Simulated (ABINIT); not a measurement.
BeSe:

```
CELL_PARAMETERS angstrom
0.00000 2.53500 2.53500
2.53500 0.00000 2.53500
2.53500 2.53500 0.00000
ATOMIC_POSITIONS crystal
Se 0.75000 0.75000 0.75000
Be 0.00000 0.00000 0.00000
```

| Item | Value |
| --- | --- |
| Program | ABINIT 10.8.3 (patched build) |
| Task | single point |
| Functional | PBE |
| Potentials or basis | JTH PAW PBE v2.0 |
| Cutoff | 517 eV |
| k mesh | 9 × 9 × 9 |
| Occupations | fermi-dirac, width 0.05 eV |
| Spin | no spin polarisation |

On this cell: pressure 5.4 GPa; largest force zero by symmetry; band gap on the k mesh 2.61 eV, indirect (least direct gap 4.71 eV).

The same run follows on a disturbed copy (atoms moved at random, drawn with an rms of 0.05 Å):

```xyz
2
Lattice="0.0000 2.5350 2.5350 2.5350 0.0000 2.5350 2.5350 2.5350 0.0000" Properties=species:S:1:pos:R:3 pbc="T T T"
Se    3.8029    3.7601    3.8308
Be   -0.0194   -0.0015   -0.0139
```

Task: What does the disturbed cell give?

Result: The energy moves by +7.8 meV/atom; pressure 5.5 GPa; largest force 0.488 eV/Å; band gap on the k mesh 2.37 eV, indirect (least direct gap 4.46 eV).

Forces in eV/Å, atoms in the order of the input:
```
Se  -0.123  0.328 -0.340
Be   0.123 -0.328  0.340
```

Stress tensor (GPa, compression positive):
```
 5.54  1.11 -1.08
 1.11  5.48  0.39
-1.08  0.39  5.48
```

Caveats: an odd mesh through Γ misses points on the zone boundary, where band edges often lie.

Time and hardware: of two timed runs behind this (PBE single point; inputs of 2 atoms), the shorter took 11 s of wall time and the longer 87 s, on one thread of Arm Neoverse V1. Launch command: `abinit run.abi > log 2>&1`. The hosts were shared, so the times are rough.
